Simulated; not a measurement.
# TiRh (Pm-3m): a series of runs

Runs on TiRh. Level: PBEsol. Tasks: single point, equation of state.

All numbers are computed with an electronic-structure code; they aren't measurements. Logs are shortened: lines on timing, memory, paths and dates and some standing lists are left out, and cuts for length are marked.

## (1) Starting point

It takes space group Pm-3m (No. 221, cubic). Conventional cell: a = 3.115 Å, b = 3.115 Å, c = 3.115 Å, α = 90.00°, β = 90.00°, γ = 90.00°. Rh (site symmetry m-3m) is surrounded by 8 Ti at 2.70 Å. Ti (site symmetry m-3m) is surrounded by 8 Rh at 2.70 Å.

The cell comes from a database or a generator and needn't be the stable form of this composition.

## (2) Single point, PBEsol, 14.21 Å³/atom (volume scaled by 0.94)

Input file input.yaml:

```yaml
crystal:
  lattice:
    - [3.051608605, 0.0, 0.0]
    - [0.0, 3.051608605, 0.0]
    - [0.0, 0.0, 3.051608605]
  atoms:
    - { symbol: Rh, position: [0.0, 0.0, 0.0] }
    - { symbol: Ti, position: [0.5, 0.5, 0.5] }
kpoints:
  mp_grid: { grid: [9, 9, 9] }
scf:
  occupations: { method: fermi_dirac, width: 0.05 }
hamiltonian:
  xc: pbesol
  pseudopotentials: { kind: all_electron, lapw: { basis_error: 0.001 } }
output:
  forces: true
  stress: true
  eigenvalues: true
```

Potentials or basis: all-electron LAPW, scalar-relativistic.

Command:

```console
$ dft run input.yaml --threads 1 --pin off --max-ram 3072MiB --backend cpu --events-out ev --progress --plain --runs-dir out
```

The program printed:

```text
Warning: RAYON_NUM_THREADS=1 ignored (pool sized by the plan → 1); use --threads N
LAPW: plane waves up to 8.493 Å⁻¹, error target 1.0e-3 eV per atom; small_component_spin mean_spin; Ti in spheres of 1.294 Å, 12 of its electrons in bands, Dirac shells []; Rh in spheres of 1.349 Å, 27 of its electrons in bands, Dirac shells [] (how accurate: hamiltonian.pseudopotentials.lapw.basis_error, Limitations)
Engine: dft, x86_64-unknown-linux-gnu
Pseudopotentials: kind: all_electron
Pseudopotential: Rh, LAPW, valence charge 27, lapw/all_electron/scalar/gaussian/Rh, Koelling and Harmon's equation, gaussian nucleus
Pseudopotential: Ti, LAPW, valence charge 12, lapw/all_electron/scalar/gaussian/Ti, Koelling and Harmon's equation, gaussian nucleus
Functional definition: PBEsol
  exchange = pbesol_x
  correlation = pbesol_c
Crystal: 2 atoms, lattice volume = 28.418 Å³
Basis set: ecut = 274.819751094911 eV, 305 PW (Γ), exchange–correlation at level 2
Bands: 24, of which v1, the nominal top of the filled ones, is band 20 counted from 1 (19 counted from 0)
Symmetry: 48 space group operations
Space group: Pm-3m (ITA 221), of the structure as read, at distance tolerance 3.1e-5 Å
k-points: 35 of 729
Non-local potential: Rh, projectors of the file, none
Non-local potential: Ti, projectors of the file, none
Initial density: superposition of atomic densities (chi_scale 0.1, normalization cell, long waves kept (reshape's long-wave potential 0.00 eV rms))
Initial wavefunctions: plane waves of lowest kinetic energy (no species holds an atomic orbital)
Functional: x = pbesol(κ = 0.804, μ = 0.12345679012345678), c = pbesol(β = 0.046)
iter 1 solved again at ethr=3.44e-3 eV; its pass at ethr=1.00e-1 eV (dr2=1.34e0 eV) is discarded
SCF iter   1: F=—  HF=-153333.295199 eV  |F-HF|=—  |Δ(HF+E_count)|=         —  Δρ=6.25e-2  dr2=1.34e0  ethr=3.44e-3  ⟨swp⟩=2.0  Hψ=5673  notcnv=0
preconditioner: auto → none  [metal: Δε(μ)=0.042 eV  Ē_g=5.021 eV  σ=0.050 eV  W_gap=0.21  n_scr=6 (ndim 8)  ℏωp=25.1 eV  f_vac=0.000  D(μ)=4.12/eV (n_scr^D=80)  sad-step TF]
SCF iter   2: F=—  HF=-153334.792655 eV  |F-HF|=—  |Δ(HF+E_count)|=    1.50e0  Δρ=1.02e-1  dr2=5.16e0  ethr=3.44e-3  ⟨swp⟩=2.3  Hψ=2500  notcnv=0  recentre
iter 3 solved again at ethr=2.16e-4 eV; its pass at ethr=3.44e-3 eV (dr2=8.44e-2 eV) is discarded
SCF iter   3: F=—  HF=-153332.273660 eV  |F-HF|=—  |Δ(HF+E_count)|=    2.52e0  Δρ=1.85e-2  dr2=8.46e-2  ethr=2.16e-4  ⟨swp⟩=2.0  Hψ=4293  notcnv=0
SCF iter   4: F=—  HF=-153332.192478 eV  |F-HF|=—  |Δ(HF+E_count)|=         —  Δρ=4.34e-3  dr2=5.48e-3  ethr=2.16e-4  ⟨swp⟩=2.0  Hψ=2654  notcnv=0
the basis was enlarged: its passes take 357.9 KiB over the memory plan, 1 of 1 planned eigensolver slots
SCF iter   5: F=—  HF=-153332.202008 eV  |F-HF|=—  |Δ(HF+E_count)|=   9.53e-3  Δρ=9.20e-3  dr2=4.34e-2  ethr=1.41e-5  ⟨swp⟩=2.9  Hψ=2670  notcnv=0
SCF iter   6: F=—  HF=-153332.190406 eV  |F-HF|=—  |Δ(HF+E_count)|=   1.16e-2  Δρ=1.13e-3  dr2=6.59e-4  ethr=1.41e-5  ⟨swp⟩=2.1  Hψ=2536  notcnv=0
SCF iter   7: F=—  HF=-153332.190258 eV  |F-HF|=—  |Δ(HF+E_count)|=   1.48e-4  Δρ=1.70e-4  dr2=1.48e-5  ethr=1.69e-6  ⟨swp⟩=2.1  Hψ=2532  notcnv=0
SCF iter   8: F=—  HF=-153332.190255 eV  |F-HF|=—  |Δ(HF+E_count)|=   3.30e-6  Δρ=2.00e-5  dr2=2.02e-7  ethr=3.81e-8  ⟨swp⟩=2.0  Hψ=2531  notcnv=0
SCF iter   9: F=-153332.190255 eV  HF=-153332.190255 eV  |F-HF|=2.85e-9  |Δ(HF+E_count)|=   4.80e-8  Δρ=1.51e-6  dr2=1.18e-9  ethr=5.19e-10  ⟨swp⟩=2.3  Hψ=2546  notcnv=0
SCF 1 converged in 9 iterations: F = -153332.190255 eV  dr2 = 1.18e-9
SCF converged after 9 iterations
Free energy (F): -153332.190255 eV
Harris-Foulkes:  -153332.190255 eV  (|F-HF|=2.85e-9)
Internal energy: -153332.161280 eV  (E = F + TS)
E sigma→0 (E₀):  -153332.175768 eV
Entropy (-TS):   -0.028975 eV (-14.487 meV/atom)
Fermi energy:    20.965322 eV
--- Per-component energies (eV) ---
  E_band       = -2955.052059
  E_kinetic    = 158974.391685
  E_xc         = -4838.767895
  E_electrostatic = -307467.785070  (all electrons and nuclei)
  E_smearing   = -0.028975  (= −TS)
  E_closure    = 0.000000  (closes the sum)
  E_atoms      = -153315.383063  (free atoms, spherical and without spin; not in F)
  Σ components = -153332.190255   (vs F -153332.190255, Δ=0.00e0)
  Basis errors (estimates in eV, not in F): energy 2.0e-4 per atom: plane waves 1.7e-4 (8.8e-5 summed), levels above the bands 3.9e-27, relativity 1.6e-8, radial functions 2.8e-5, core shells 6.4e-7; eigenvalues (radial functions only) 2.1e-6; not estimated: angular momenta, meshes, grids; target (lapw.basis_error) 1.0e-3; muffin-tin radii Ti 1.294 Å, Rh 1.349 Å
--- Forces (eV/Å), atoms counted from 1 ---
  atom   1  Rh    -0.00000000     0.00000000    -0.00000000
  atom   2  Ti    -0.00000000     0.00000000     0.00000000
  max |Σ_I F_I| component: 2.01e-29 eV/Å
--- Stress (GPa, compression-positive) ---
        4.227115      -0.000000       0.000000
       -0.000000       4.227115       0.000000
        0.000000       0.000000       4.227115
  P = ⅓ Tr σ = 4.2271 GPa (42.271 kbar)
--- Band table (eV; the first three rows and the last of 35) ---
  k-point 0: bands = ["-276.2424", "-276.2424", "-276.2235", "-276.2235", "-276.2235", "-58.0473", "-36.3055", "-25.9336", "-25.9336", "-25.9336", "-12.5482", "-12.5482", "-12.5482", "13.1129", "15.3086", "15.3086", "18.4043", "18.4043", "18.4043", "21.7572", "21.7572", "23.5877", "23.5877", "23.5877"]
  k-point 1: bands = ["-276.2424", "-276.2424", "-276.2235", "-276.2235", "-276.2235", "-58.0464", "-36.3034", "-25.9449", "-25.9321", "-25.9321", "-12.5795", "-12.5477", "-12.5477", "13.3664", "15.4212", "15.4845", "18.3620", "18.3620", "18.4723", "21.5510", "21.8305", "23.1916", "23.1916", "23.4765"]
  k-point 2: bands = ["-276.2424", "-276.2424", "-276.2235", "-276.2235", "-276.2235", "-58.0442", "-36.2979", "-25.9734", "-25.9284", "-25.9284", "-12.6580", "-12.5464", "-12.5464", "14.0730", "15.7404", "15.9568", "18.2625", "18.2625", "18.6582", "20.9989", "21.9906", "22.3906", "22.3906", "23.1829"]
  k-point 34: bands = ["-276.2424", "-276.2424", "-276.2235", "-276.2235", "-276.2235", "-58.0260", "-36.2369", "-26.0171", "-26.0164", "-26.0164", "-12.7518", "-12.7518", "-12.7491", "16.5362", "16.6578", "16.6578", "18.7661", "18.7661", "18.8794", "20.3385", "20.3385", "23.4380", "23.4380", "28.6001"]
```

It took 7.1 s on 1 thread of AMD EPYC 7R43 (Zen 3), shared host; peak memory 0.35 GiB.

What came out:

| Quantity | Value |
| --- | --- |
| Free energy | -153332.1903 eV |
| Pressure | 4.2 GPa |
| Band gap on the k mesh | none (metal or under the smearing width) |

## (3) Single point, PBEsol, 14.51 Å³/atom (volume scaled by 0.96)

input.yaml, as its differences from that of step 2:

```diff
@@ -2,5 +2,5 @@
   lattice:
-    - [3.051608605, 0.0, 0.0]
-    - [0.0, 3.051608605, 0.0]
-    - [0.0, 0.0, 3.051608605]
+    - [3.0730995146, 0.0, 0.0]
+    - [0.0, 3.0730995146, 0.0]
+    - [0.0, 0.0, 3.0730995146]
   atoms:
```

Potentials or basis: all-electron LAPW, scalar-relativistic.

Command:

```console
$ dft run input.yaml --threads 1 --pin off --max-ram 3072MiB --backend cpu --events-out ev --progress --plain --runs-dir out
```

It took 6.5 s on 1 thread of AMD EPYC 7R43 (Zen 3), shared host; peak memory 0.35 GiB.

Results (log left out):

```
Free energy            : -153332.1975 eV
Pressure               : -0.3 GPa
Band gap on the k mesh : none (metal or under the smearing width)
```

## (4) Single point, PBEsol, 14.81 Å³/atom (volume scaled by 0.98)

input.yaml, as its differences from that of step 3:

```diff
@@ -2,5 +2,5 @@
   lattice:
-    - [3.0730995146, 0.0, 0.0]
-    - [0.0, 3.0730995146, 0.0]
-    - [0.0, 0.0, 3.0730995146]
+    - [3.0942939741, 0.0, 0.0]
+    - [0.0, 3.0942939741, 0.0]
+    - [0.0, 0.0, 3.0942939741]
   atoms:
```

Command:

```console
$ dft run input.yaml --threads 1 --pin off --max-ram 3072MiB --backend cpu --events-out ev --progress --plain --runs-dir out
```

Run time: 6.5 s. Hardware: 1 thread of AMD EPYC 7R43 (Zen 3), shared host; peak memory 0.35 GiB.

It converged, with:

* Free energy: -153332.1885 eV
* Pressure: -4.4 GPa
* Band gap on the k mesh: none (metal or under the smearing width)

## (5) Single point, PBEsol, 15.12 Å³/atom

input.yaml, as its differences from that of step 4:

```diff
@@ -2,5 +2,5 @@
   lattice:
-    - [3.0942939741, 0.0, 0.0]
-    - [0.0, 3.0942939741, 0.0]
-    - [0.0, 0.0, 3.0942939741]
+    - [3.115202, 0.0, 0.0]
+    - [0.0, 3.115202, 0.0]
+    - [0.0, 0.0, 3.115202]
   atoms:
```

Command:

```console
$ dft run input.yaml --threads 1 --pin off --max-ram 3072MiB --backend cpu --events-out ev --progress --plain --runs-dir out
```

Wall time 6.4 s (1 thread of AMD EPYC 7R43 (Zen 3), shared host); peak memory 0.35 GiB.

Results (log left out):

```
Free energy            : -153332.1650 eV
Pressure               : -8.0 GPa
Band gap on the k mesh : none (metal or under the smearing width)
```

## (6) Single point, PBEsol, 15.42 Å³/atom (volume scaled by 1.02)

input.yaml, as its differences from that of step 5:

```diff
@@ -2,5 +2,5 @@
   lattice:
-    - [3.115202, 0.0, 0.0]
-    - [0.0, 3.115202, 0.0]
-    - [0.0, 0.0, 3.115202]
+    - [3.1358330781, 0.0, 0.0]
+    - [0.0, 3.1358330781, 0.0]
+    - [0.0, 0.0, 3.1358330781]
   atoms:
```

Potentials or basis: all-electron LAPW, scalar-relativistic.

Command:

```console
$ dft run input.yaml --threads 1 --pin off --max-ram 3072MiB --backend cpu --events-out ev --progress --plain --runs-dir out
```

Run time: 7.1 s. Hardware: 1 thread of AMD EPYC 7R43 (Zen 3), shared host; peak memory 0.35 GiB.

Results (log left out):

```yaml
Free_energy: -153332.1286 eV
Pressure: -11.2 GPa
Band_gap_on_the_k_mesh: none (metal or under the smearing width)
```

## (7) Single point, PBEsol, 15.72 Å³/atom (volume scaled by 1.04)

input.yaml, as its differences from that of step 6:

```diff
@@ -2,5 +2,5 @@
   lattice:
-    - [3.1358330781, 0.0, 0.0]
-    - [0.0, 3.1358330781, 0.0]
-    - [0.0, 0.0, 3.1358330781]
+    - [3.1561962011, 0.0, 0.0]
+    - [0.0, 3.1561962011, 0.0]
+    - [0.0, 0.0, 3.1561962011]
   atoms:
```

Command:

```console
$ dft run input.yaml --threads 1 --pin off --max-ram 3072MiB --backend cpu --events-out ev --progress --plain --runs-dir out
```

It took 7.2 s on 1 thread of AMD EPYC 7R43 (Zen 3), shared host; peak memory 0.35 GiB.

It converged, with:

```yaml
Free_energy: -153332.0807 eV
Pressure: -14.1 GPa
Band_gap_on_the_k_mesh: none (metal or under the smearing width)
```

## (8) Single point, PBEsol, 16.02 Å³/atom (volume scaled by 1.06)

input.yaml, as its differences from that of step 7:

```diff
@@ -2,5 +2,5 @@
   lattice:
-    - [3.1561962011, 0.0, 0.0]
-    - [0.0, 3.1561962011, 0.0]
-    - [0.0, 0.0, 3.1561962011]
+    - [3.1762999036, 0.0, 0.0]
+    - [0.0, 3.1762999036, 0.0]
+    - [0.0, 0.0, 3.1762999036]
   atoms:
```

Command:

```console
$ dft run input.yaml --threads 1 --pin off --max-ram 3072MiB --backend cpu --events-out ev --progress --plain --runs-dir out
```

Wall time 7.3 s (1 thread of AMD EPYC 7R43 (Zen 3), shared host); peak memory 0.34 GiB.

The run converged. Its results:

```
Free energy            : -153332.0225 eV
Pressure               : -16.7 GPa
Band gap on the k mesh : none (metal or under the smearing width)
```

## (9) Equation of state, PBEsol

Potentials or basis: all-electron LAPW, scalar-relativistic.

No new run: the results of the series are fitted here.

What came out:

| Property | Result |
| --- | --- |
| Equilibrium volume | 14.49 Å³/atom |
| Bulk modulus | 207 GPa |
| Pressure derivative of the bulk modulus | 4.4 |

Energy against volume, from the lowest point:
| volume (Å³/atom) | energy (meV/atom) |
| --- | --- |
| 14.209 | 3.61 |
| 14.511 | 0.00 |
| 14.813 | 4.49 |
| 15.116 | 16.22 |
| 15.418 | 34.42 |
| 15.720 | 58.39 |
| 16.023 | 87.50 |
